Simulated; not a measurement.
## K₂HS₂NO₆: do the settings matter for the field gradients?

This input was run with an electronic-structure code:

```yaml
crystal:
  lattice:
    - [6.371573, -3.866152, 0.0]
    - [6.371573, 3.866152, 0.0]
    - [-0.003394, 0.0, 7.278158]
  atoms:
    - { symbol: K, position: [0.017811, 0.291, 0.858351] }
    - { symbol: K, position: [0.709, 0.982189, 0.641649] }
    - { symbol: K, position: [0.982189, 0.709, 0.141649] }
    - { symbol: K, position: [0.291, 0.017811, 0.358351] }
    - { symbol: H, position: [0.547186, 0.452814, 0.75] }
    - { symbol: H, position: [0.452814, 0.547186, 0.25] }
    - { symbol: S, position: [0.421819, 0.777678, 0.86227] }
    - { symbol: S, position: [0.222322, 0.578181, 0.63773] }
    - { symbol: S, position: [0.578181, 0.222322, 0.13773] }
    - { symbol: S, position: [0.777678, 0.421819, 0.36227] }
    - { symbol: "N", position: [0.415567, 0.584433, 0.75] }
    - { symbol: "N", position: [0.584433, 0.415567, 0.25] }
    - { symbol: O, position: [0.28768, 0.826666, 0.023095] }
    - { symbol: O, position: [0.173334, 0.71232, 0.476905] }
    - { symbol: O, position: [0.71232, 0.173334, 0.976905] }
    - { symbol: O, position: [0.826666, 0.28768, 0.523095] }
    - { symbol: O, position: [0.636157, 0.696825, 0.907711] }
    - { symbol: O, position: [0.303175, 0.363843, 0.592289] }
    - { symbol: O, position: [0.363843, 0.303175, 0.092289] }
    - { symbol: O, position: [0.696825, 0.636157, 0.407711] }
    - { symbol: O, position: [0.347698, 0.947623, 0.732074] }
    - { symbol: O, position: [0.052377, 0.652302, 0.767926] }
    - { symbol: O, position: [0.652302, 0.052377, 0.267926] }
    - { symbol: O, position: [0.947623, 0.347698, 0.232074] }
kpoints:
  mp_grid: { grid: [1, 1, 1], shift: [0.5, 0.5, 0.5] }
scf:
  occupations: { method: fermi_dirac, width: 0.02 }
hamiltonian:
  xc: pbe
  pseudopotentials: { kind: paw }
output:
  forces: true
  stress: true
  populations: true
  efg:
    quadrupole_moments_barn: { K: 0.0603, H: 0.00285783, S: -0.0694, "N": 0.02044, O: -0.02558 }
    contact_densities: true
```

It converged. Of its output the block on the nuclei alone is shown, without the SCF iterations, energies, forces and stress (one atom of each set):

```
--- PAW observables at the nuclei: V_zz in 10²¹ V/m², potentials from the cell's mean, atoms counted from 1 ---
  atom   1  K  V_zz =    -1.304835   η = 0.7299   by run symmetry: allowed   C_q = -1.9025 MHz
            electrostatic potential = -2063.707864 V   contact ρ = 34766.288561 e/Å³
  atom   5  H  V_zz =    +3.550727   η = 0.2229   by run symmetry: allowed   C_q = +0.2454 MHz
            electrostatic potential = -36.302807 V   contact ρ = 3.045521 e/Å³
  atom   7  S  V_zz =    +4.584124   η = 0.2199   by run symmetry: allowed   C_q = -7.6925 MHz
            electrostatic potential = -1623.132142 V   contact ρ = 19755.514829 e/Å³
  atom  11  N  V_zz =   -12.382682   η = 0.2575   by run symmetry: allowed   C_q = -6.1200 MHz
            electrostatic potential = -509.158711 V   contact ρ = 1411.484043 e/Å³
  atom  13  O  V_zz =   +13.068780   η = 0.1299   by run symmetry: allowed   C_q = -8.0833 MHz
            electrostatic potential = -618.457768 V   contact ρ = 2158.360376 e/Å³
  atom  17  O  V_zz =   +12.687538   η = 0.2548   by run symmetry: allowed   C_q = -7.8475 MHz
            electrostatic potential = -618.516908 V   contact ρ = 2158.712674 e/Å³
  atom  21  O  V_zz =   +12.721634   η = 0.1723   by run symmetry: allowed   C_q = -7.8686 MHz
            electrostatic potential = -618.479560 V   contact ρ = 2158.304019 e/Å³
```

(1) Can these gradients be trusted, and how do they compare with a run on standard settings?

Results:

(1) Not as converged values. Against the standard input the change is `kpoints.mp_grid.shift`: not typed → [0.5, 0.5, 0.5]; `kpoints.mp_grid.grid`: [3, 3, 3] → [1, 1, 1]. A site carries the number of its first atom; V_zz in 10²¹ V/m².

```json
{"site": "K", "V_zz standard": "-1.14", "η standard": "0.63", "V_zz here": "-1.30", "η here": "0.73"}
{"site": "H", "V_zz standard": "3.55", "η standard": "0.22", "V_zz here": "3.55", "η here": "0.22"}
{"site": "S", "V_zz standard": "4.57", "η standard": "0.18", "V_zz here": "4.58", "η here": "0.22"}
{"site": "N", "V_zz standard": "-12.32", "η standard": "0.24", "V_zz here": "-12.38", "η here": "0.26"}
{"site": "O13", "V_zz standard": "12.99", "η standard": "0.13", "V_zz here": "13.07", "η here": "0.13"}
{"site": "O17", "V_zz standard": "12.68", "η standard": "0.23", "V_zz here": "12.69", "η here": "0.25"}
{"site": "O21", "V_zz standard": "12.74", "η standard": "0.17", "V_zz here": "12.72", "η here": "0.17"}
```

The largest change of V_zz is on K, from -1.14 to -1.30. In per cent, |V_zz| changes by +15 on K, 0 on H, 0 on S, 0 on N, 0 to +1 on O (all sites that start above 0.5). SCF iterations: 8 and 8. In the changed run the k-mesh is coarser than the standard one, so its values aren't converged ones.

On the reference run: The largest force is 0.4 eV/Å, so the atoms aren't at the calculated equilibrium and relaxing them would move these values.

Cost: of two timed runs behind this (inputs of 24 atoms), the shorter took 6.9 s of wall time and the longer 39 s, on one thread of Arm Neoverse V1. Launch command: `dft run input.yaml --threads 1 --pin off --max-ram 2560MiB --backend cpu --events-out ev --progress --plain --runs-dir out`. The hosts were shared with other jobs. The program was a development build.
